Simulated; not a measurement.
MnAu:

```
Au Mn
1.0
     3.18872    0.00000    0.00000
     0.00000    3.18872    0.00000
     0.00000    0.00000    3.30986
Au Mn
1 1
Direct
  0.00000 0.00000 0.00000
  0.50000 0.50000 0.50000
```

The cell comes from a database or a generator and needn't be the stable form of this composition.

Base run:

| Item | Value |
| --- | --- |
| Program | unnamed code |
| Functional | PBEsol |
| Potentials or basis | all-electron LAPW, scalar-relativistic |
| Cutoff | 248 eV |
| Density cutoff | 992 eV |
| Basis error allowed | 0.001 eV/atom |
| k mesh | 8 × 8 × 8 |
| Occupations | fermi-dirac, width 0.05 eV |
| Spin | collinear spin, ferromagnetic start |
| Starting moments | [0.0, 4.0] μB |
| Hubbard terms | Au d U = 6 eV, Mn d U = 6 eV |

Its results: band gap on the k mesh none (metal or under the smearing width); pressure 8.4 GPa; net moment 4.79 μB per cell; site moments Au +0.02; Mn +4.65 μB.

Q: The run is repeated on the same cell with these changes: hubbard terms from Au d U = 6 eV, Mn d U = 6 eV to Au d U = 4 eV, Mn d U = 4 eV. What comes out?

A: Band gap on the k mesh none (metal or under the smearing width); pressure 4.1 GPa; net moment 4.68 μB per cell; site moments Au +0.04; Mn +4.54 μB.

Caveats: the magnetic state may not be the lowest; U is the effective U less J, on atomic orbitals that reach past the spheres; the U is typed as a test and isn't derived for this compound.

Not every run made on this cell is shown here.

Run times: of two timed runs behind this (inputs of 2 atoms), the shorter needed 39 s of wall time and the longer 41 s, on 2 threads of Arm Neoverse V2. Launch command: `dft run input.yaml --threads 2 --pin off --max-ram 6144MiB --backend cpu --events-out ev --progress --plain --runs-dir out`. The hosts were shared with other jobs. The program was a development build.
